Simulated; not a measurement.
# Settings and field gradients in PbS

Cell: a computed structure from the Materials Project (it need not be an observed phase), taken as it stands; its layers are parted by 14 Å of empty space, so it stands for a thin sheet, not for a bulk crystal.

```
Pb S
1.0
     2.98513   -2.98471    0.00000
     2.98513    2.98471    0.00000
    -1.26650    0.00000   16.51750
Pb S
2 2
Direct
  0.23243 0.23243 0.91377
  0.76757 0.76757 0.08623
  0.73399 0.73399 0.92516
  0.26601 0.26601 0.07484
```

Atom numbers follow the list; atoms alike are taken as one site, whose name carries the number of the first.

Reference run. Computed with an electronic-structure code: DFT, PBE, plane waves and PAW, scalar-relativistic, 420 eV cutoff, Γ-centred 7×7×2 k-points, Fermi–Dirac smearing 0.02 eV.

It gives V_zz (10²¹ V/m²) Pb -26.1 (η 0.00), among others. Each of these runs changes the input as listed (caps on SCF iterations aside):

A. basis.ecutrho_ratio: not typed → 6; scf.occupations.width: 0.02 → 0.2
B. accuracy: not typed → medium; crystal.symmetry: not typed → {detect: false}

**Question.** Which of these changes matter for the gradients?

**Answer.** 

```csv
run,Pb V_zz (η),"largest change of a gradient tensor, all atoms",note
A,-26.1 (0.00),0.07,converged
B,-26.1 (0.00),0.00,converged
```

Run A moves them most, on Pb (V_zz from -26.1 to -26.1).

Run A changes basis.ecutrho_ratio, scf.occupations together, so the table can't tell their shares apart.

On the reference run: Spin–orbit coupling is left out, which by the program's warning shifts gradients at and beside heavy atoms such as Pb by some per cent, and by up to a factor of two.

Run times: 3 timed runs behind this (inputs of 4 atoms) took 17 to 38 s of wall time each, on one thread of Arm Neoverse V1. Launch command: `dft run input.yaml --threads 1 --pin off --max-ram 3072MiB --backend cpu --events-out ev --progress --plain --runs-dir out`. The hosts were shared, so the times are rough. The program was a development build.
